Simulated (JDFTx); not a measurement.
The system is HfPbO3.

```
Pb Hf O
1.0
     4.15548    0.00000    0.00000
     0.00000    4.15548    0.00000
     0.00000    0.00000    4.15548
Pb Hf O
1 1 3
Direct
  0.00000 0.00000 0.00000
  0.50000 0.50000 0.50000
  0.50000 0.50000 0.00000
  0.50000 0.00000 0.50000
  0.00000 0.50000 0.50000
```

The cell comes from a database or a generator and needn't be the stable form of this composition.

* Program: JDFTx 1.7.0 (patched build)
* Task: single point
* Functional: PBEsol
* Potentials or basis: PseudoDojo-SR-PBEsol-0.4.1-standard with smoothed tails
* Cutoff: 1143 eV
* Density cutoff: 9143 eV
* k mesh: 7 × 7 × 7
* Occupations: fermi-dirac, width 0.05 eV
* Spin: no spin polarisation

On this cell: pressure -5.9 GPa; largest force zero by symmetry; band gap on the k mesh 2.62 eV, indirect (least direct gap 2.75 eV).

The same run follows on a disturbed copy (atoms moved at random, drawn with an rms of 0.05 Å):

```
Pb Hf O
1.0
     4.15548    0.00000    0.00000
     0.00000    4.15548    0.00000
     0.00000    0.00000    4.15548
Pb Hf O
1 1 3
Direct
  0.98970 0.99872 0.99316
  0.50978 0.50098 0.49812
  0.50494 0.50292 0.99597
  0.50696 0.99911 0.49394
  0.99465 0.50871 0.50084
```

Task: What changes?

Result: The energy moves by +4.4 meV/atom; pressure -5.5 GPa; largest force 0.728 eV/Å; band gap on the k mesh 2.62 eV, indirect (least direct gap 2.75 eV).

Forces on the atoms (eV/Å):
```
Pb  -0.050 -0.088 -0.010
Hf  -0.616 -0.067 -0.106
O   -0.025 -0.030  0.089
O   -0.035  0.240  0.029
O    0.726 -0.055 -0.002
```

Stress tensor (GPa, compression positive):
```
-5.06 -0.02  0.01
-0.02 -5.66 -0.01
 0.01 -0.01 -5.68
```

Caveats: the empty levels aren't tightly converged; spin-orbit coupling is left out, which as a rule narrows the gap of such compounds by several tenths of an eV; an odd mesh through Γ misses points on the zone boundary, where band edges often lie.

Of two timed runs behind this (PBEsol single point; inputs of 5 atoms), the shorter took 4 min of wall time and the longer 33 min, on one thread of Intel Xeon Platinum 8175M (Skylake/Cascade Lake). Launch command: `jdftx -c 1 -i HfPbO3.in -o HfPbO3.out`. The hosts were shared, so the times are rough.
